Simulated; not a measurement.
TiRh:

```
CELL_PARAMETERS angstrom
2.98800 0.00000 0.00000
0.00000 2.98800 0.00000
0.00000 0.00000 3.35000
ATOMIC_POSITIONS crystal
Rh 0.00000 0.00000 0.00000
Ti 0.50000 0.50000 0.50000
```

- Program: an electronic-structure code
- Task: relaxation of cell and atoms
- Functional: BLYP
- Potentials or basis: built-in PAW
- Cutoff: 420 eV (not typed: the program's choice for these potentials)
- k mesh: 9 × 9 × 8
- Occupations: fermi-dirac, width 0.05 eV
- Spin: no spin polarisation

At the start: volume 14.95 Å³/atom.

Task: Where does the relaxation end?

Result: It ends after 7 steps and the volume is 15.59 Å³/atom (+4.2 %); space group P4/mmm (No. 123, to 0.05 Å).

Step by step:
```tsv
step	energy change (eV)	largest force (eV/Å)	volume (Å³)
1	0.0000	0.0000	29.91
2	-0.0159	0.0000	32.18
3	-0.0329	0.0000	31.23
4	-0.0330	0.0000	31.17
5	-0.0337	0.0000	31.17
6	-0.0337	0.0000	31.17
7	-0.0337	0.0000	31.17
```

Final structure:
```yaml
crystal:
  lattice:
    - [3.00466, 0.00000, 0.00000]
    - [0.00000, 3.00466, 0.00000]
    - [0.00000, 0.00000, 3.45298]
  atoms:
    - { symbol: Rh, position: [0.00000, 0.00000, 0.00000] }
    - { symbol: Ti, position: [0.50000, 0.50000, 0.50000] }
```

Caveat: the plane-wave basis is chosen anew once the cell has moved, so the energies of steps on either side of that aren't comparable; the PAW data sets come from PBE, with cores solved anew for the run's functional, which leaves a small shift of forces and pressure.

The BLYP cell relaxation behind this (2 atoms in its input) needed 22 s of wall time on 2 threads of AMD EPYC (Zen 3), with a peak memory of 0.4 GiB. The command was `dft run input.yaml --threads 2 --pin off --max-ram 5632MiB --backend cpu --events-out ev --progress --plain --runs-dir out`. The host was shared with other jobs. The program was a development build.
